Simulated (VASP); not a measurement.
Runs of VASP 6.6.1 on V. Symmetry: Im-3m, No. 229, cubic system. The conventional cell has a = 3.029 Å, b = 3.029 Å, c = 3.029 Å, α = 90.00°, β = 90.00°, γ = 90.00°. Around V (site symmetry m-3m) lie 8 V at 2.62 Å. 

```csv
task,level,potentials or basis,U,cell,k mesh,cutoff (eV),smearing,LDAUTYPE,hund's J,k mesh for the DOS,occupations for the DOS,ladder,gap on the mesh (eV),pressure (GPa),moment (μB),relaxed volume (Å³/atom)
density of states,rev-vdW-DF2+U,"VASP PAW PBE potentials, release 64 (V_sv)","V d U = 4 eV, J = 0.9 eV",as given,12 × 12 × 12,520,methfessel-paxton 0.2 eV,1,0.9,18 × 18 × 18,tetrahedron,-,-,-,0.92,-
relaxation of cell and atoms,PBEsol,"VASP PAW PBE potentials, release 64 (V_sv)",-,relaxed,10 × 10 × 10,600,fermi-dirac 0.05 eV,-,-,-,-,gaps,none,0.0,0.00,13.03
electric field gradients,PBEsol+U,"VASP PAW PBE potentials, release 64 (V)","V d U = 6 eV, J = 1.0 eV",as given,12 × 12 × 12,500,tetrahedron,2,1,-,-,-,none,29.6,2.05,-
relaxation of cell and atoms,MS2,"VASP PAW PBE potentials, release 64 (V_sv)",-,relaxed,12 × 12 × 12,600,methfessel-paxton 0.1 eV,-,-,-,-,-,none,0.0,0.25,13.23
relaxation of cell and atoms,RPBE+D4,"VASP PAW PBE potentials, release 64 (V_sv)",-,relaxed,12 × 12 × 12,600,fermi-dirac 0.05 eV,-,-,-,-,-,none,-0.1,0.00,13.28
relaxation of cell and atoms,PBEsol+D4,"VASP PAW PBE potentials, release 64 (V_sv)",-,relaxed,12 × 12 × 12,600,fermi-dirac 0.05 eV,-,-,-,-,-,none,0.0,0.00,(b)
atomic charges,r2SCAN+U,"VASP PAW PBE potentials, release 64 (V_sv)","V d U = 4 eV, J = 1.0 eV",as given,12 × 12 × 12,520,fermi-dirac 0.02 eV,1,1,-,-,-,none,22.5,1.33,-
relaxation of cell and atoms,RPBE+D3(BJ),"VASP PAW PBE potentials, release 64 (V_sv)",-,relaxed,12 × 12 × 12,600,fermi-dirac 0.05 eV,-,-,-,-,-,none,0.0,0.00,10.72
band structure,r2SCAN+D3(BJ)+U,"VASP PAW PBE potentials, release 64 (V_sv_GW)",V d U = 4 eV,as given,12 × 12 × 12,600,methfessel-paxton 0.1 eV,-,-,-,-,-,-,(a),1.31,-
relaxation of cell and atoms,revPBE+D4,"VASP PAW PBE potentials, release 64 (V_sv)",-,relaxed,12 × 12 × 12,600,fermi-dirac 0.05 eV,-,-,-,-,-,none,-0.1,0.00,13.25
relaxation of cell and atoms,PBE+D3(BJ),"VASP PAW PBE potentials, release 64 (V_sv)",-,relaxed,10 × 10 × 10,600,fermi-dirac 0.05 eV,-,-,-,-,gaps,none,0.0,0.00,12.94
```

Alike in all rows: spin collinear, ferromagnetic start.

Fill in the values left out.

(a) 12.0; (b) 12.79.

Caveats: the PAW data sets were made with another functional, which shifts forces and pressure a little (some runs); pairwise dispersion overbinds metals, which lowers pressure and volume (some runs); the U is typed as a test and isn't derived for this compound (some runs); the pressure on the cell as given is tens of GPa (some runs); the volume moved by over 15 % at a fixed basis, so the end points are rough (some runs); the volume moved by -23 % from the deposited cell, more than functionals usually miss (some runs).

A k mesh can miss the band edges.

A gap of «none» marks a metal or a gap under the smearing width.

Not every run made on this cell is shown here.

Time and hardware: 11 timed runs behind this needed 29 s to 3.7 min of wall time each (median 42 s), on one MPI rank of various Intel Xeon processors. For example: PBEsol cell relaxation, 29 s; revPBE+D4 cell relaxation, 31 s; PBEsol+D4 cell relaxation, 35 s; RPBE+D3(BJ) cell relaxation, 42 s; MS2 cell relaxation, 2.8 min; r2SCAN+D3(BJ)+U band structure, 3.7 min. Launch command: `mpirun -np 1 vasp_std > vasp.out`. The times give a sense of scale, and aren't a controlled comparison. The hosts were shared with other jobs, which can slow a run.
